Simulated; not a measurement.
Runs of the program on CaIrO3. The structure is orthorhombic, space group Cmcm (No. 63). Conventional cell: a = 3.147 Å, b = 9.869 Å, c = 7.302 Å, α = 90.00°, β = 90.00°, γ = 90.00°. Ir (site symmetry 2/m) is surrounded by 6 O at 1.97 to 2.05 Å. Ca (site symmetry m2m) is surrounded by 8 O at 2.33 to 2.51 Å. O (site symmetry m) has 2 Ir at 2.05 Å as nearest neighbours. O (site symmetry m2m) has 2 Ir at 1.97 Å as nearest neighbours.

```tsv
task	level	cell	cutoff (eV)	points for each segment of the path	gap on the mesh (eV)	pressure (GPa)	largest force (eV/Å)
band structure	r2SCAN	as given	500	10	none	(a)	0.21
single point	PBEsol	atoms moved at random, drawn with an rms of 0.05 Å	420	-	none	-3.4	1.60
band structure	PBEsol	as given	420	10	none	-4.0	0.31
single point	PBEsol	as given	420	-	none	-4.0	0.31
relaxation of cell and atoms	PBEsol	relaxed	420	-	none	0.0	-
```

Alike in all rows: potentials or basis built-in PAW; no spin polarisation; k mesh 9 × 9 × 4; smearing fermi-dirac 0.05 eV.

Question: Estimate the missing entries.

Answer: (a) -1.6.

Caveats: the PAW data sets come from PBE, with cores solved anew for the run's functional, which leaves a small shift of forces and pressure; spin-orbit coupling is left out, which moves the levels of the heavy elements (some runs); the plane-wave basis is chosen anew once the cell has moved, so the energies of steps on either side of that aren't comparable (some runs).

A k mesh can miss the band edges, and the runs leave out spin-orbit coupling on Ir.

A gap of «none» marks a metal or a gap under the smearing width.

Wall-clock times with 10 atoms in the input: PBEsol single point (2 runs), 7.5 to 29 s each; PBEsol band structure, 25 s; r2SCAN band structure, 26 s; PBEsol cell relaxation, 69 s. They ran on 4 threads of AMD EPYC 7R13 (Zen 3) or Arm Neoverse V2. Launch command: `dft run input.yaml --threads 4 --pin off --max-ram 11264MiB --backend cpu --events-out ev --progress --plain --runs-dir out`. This isn't a like-for-like benchmark. The hosts were shared, and the program was a development build.
